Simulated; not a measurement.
## GaMo$_{3}$, a database entry at a rescaled volume

```yaml
crystal:
  lattice:
    - [4.88105, 0.00000, 0.00000]
    - [0.00000, 9.76210, 0.00000]
    - [0.00000, 0.00000, 4.88105]
  atoms:
    - { symbol: Ga, position: [0.00000, 0.00000, 0.00000] }
    - { symbol: Ga, position: [0.00000, 0.50000, 0.00000] }
    - { symbol: Ga, position: [0.50000, 0.25000, 0.50000] }
    - { symbol: Ga, position: [0.50000, 0.75000, 0.50000] }
    - { symbol: Mo, position: [0.25000, 0.00000, 0.50000] }
    - { symbol: Mo, position: [0.25000, 0.50000, 0.50000] }
    - { symbol: Mo, position: [0.50000, 0.37500, 0.00000] }
    - { symbol: Mo, position: [0.50000, 0.87500, 0.00000] }
    - { symbol: Mo, position: [0.75000, 0.00000, 0.50000] }
    - { symbol: Mo, position: [0.75000, 0.50000, 0.50000] }
    - { symbol: Mo, position: [0.50000, 0.12500, 0.00000] }
    - { symbol: Mo, position: [0.50000, 0.62500, 0.00000] }
    - { symbol: Mo, position: [0.00000, 0.25000, 0.75000] }
    - { symbol: Mo, position: [0.00000, 0.75000, 0.75000] }
    - { symbol: Mo, position: [0.00000, 0.25000, 0.25000] }
    - { symbol: Mo, position: [0.00000, 0.75000, 0.25000] }
```

Method: PBE, no spin polarisation; PAW, plane waves to 420 eV, 7×4×7 Γ-centred mesh, fermi-dirac occupations (width 0.1 eV), atoms fixed.

(1) Are the atoms at rest?

(2) What do density and ELF say about some of the short contacts?

(3) Which element gives electrons and which takes them?

(4) Metal or insulator?

(5) Is the cell too large or too small?

Origin: a database entry at a rescaled volume. Caveats: atoms or cell far from equilibrium.

## Answers

(1) Nearly at rest: the largest force is 0.014 eV/Å.

(2) Mo–Mo at 2.44 Å: least valence density 0.62 e/Å³ and ELF 0.30 there. Ga–Mo at 2.73 Å: least valence density 0.29 e/Å³ and ELF 0.29 there. These are pseudo-fields; inside the PAW spheres they differ from the all-electron ones.

(3) Bader charges in e: Ga -0.21, Mo +0.07. In the mean Mo gives up most and Ga takes most, against the order of Pauling's electronegativities.

(4) It is a metal, with about 6.7 states/eV a cell as the mean within 0.25 eV of the Fermi level, mostly Mo d (89 %).

(5) The pressure is 12.9 GPa (compression positive), so with the atoms held at these fractions the cell would first expand.

Run time: the run behind this (16 atoms in its input) needed 3.6 min of wall time on one thread (processor not recorded). The program was a development build.
